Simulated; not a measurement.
## Cu2SnSe3 under changes of volume

One of the cells (24.213 Å³/atom); the others are scaled copies at fixed shape and fractional positions:

```
CELL_PARAMETERS angstrom
-2.05790 6.13573 2.87641
2.05790 -6.13573 2.87641
2.05790 6.13573 -2.87641
ATOMIC_POSITIONS crystal
Sn 0.51779 0.01779 0.50000
Se 0.21587 0.21587 0.00000
Se 0.58764 0.26544 0.32220
Se 0.94324 0.26544 0.67780
Cu 0.82312 0.99273 0.83039
Cu 0.16235 0.99273 0.16961
```

The cell comes from a database or a generator and needn't be the stable form of this composition.

| Quantity | Value |
| --- | --- |
| Program | unnamed code |
| Functional | PBE |
| Potentials or basis | built-in PAW |
| Cutoff | 420 eV (not typed: the program's choice for these potentials) |
| k mesh | 8 × 8 × 8 |
| Occupations | fermi-dirac, width 0.05 eV |
| Spin | no spin polarisation |

```tsv
volume (Å³/atom)	energy over the lowest point (meV/atom)	pressure (GPa)	largest force (eV/Å)
22.760	?	?	?
23.245	5.60	2.2	0.134
23.729	0.92	0.9	0.092
24.213	0.00	-0.3	0.074
24.697	2.44	-1.3	0.073
25.182	7.86	-2.2	0.073
25.666	15.92	-3.1	0.093
```

Problem. What does the run at 22.760 Å³/atom give?

Solution. Energy over the lowest point 14.54 meV/atom; pressure 3.7 GPa; largest force 0.180 eV/Å.

Worked out: A Birch-Murnaghan fit of order 3 (a polynomial in V^(-2/3)) to the other rows has its minimum at 24.10 Å³/atom with B0 = V·E''(V) = 57 GPa and B' = 4.9 at fixed shape and positions, which overstates the stiffness. It gives 14.55 meV/atom at 22.760 Å³/atom, against the run's 14.54, and -dE/dV = 3.7 GPa, against 3.7.

Energies are extrapolated to zero smearing.

Caveats: the run has no spin polarisation.

Time and hardware: 7 timed runs behind this (PBE single point; inputs of 6 atoms) took 47 to 67 s of wall time each (median 57 s), on 2 threads of Arm Neoverse V1. Launch command: `dft run input.yaml --threads 2 --pin off --max-ram 5120MiB --backend cpu --events-out ev --progress --plain --runs-dir out`. The hosts were shared, and the program was a development build.
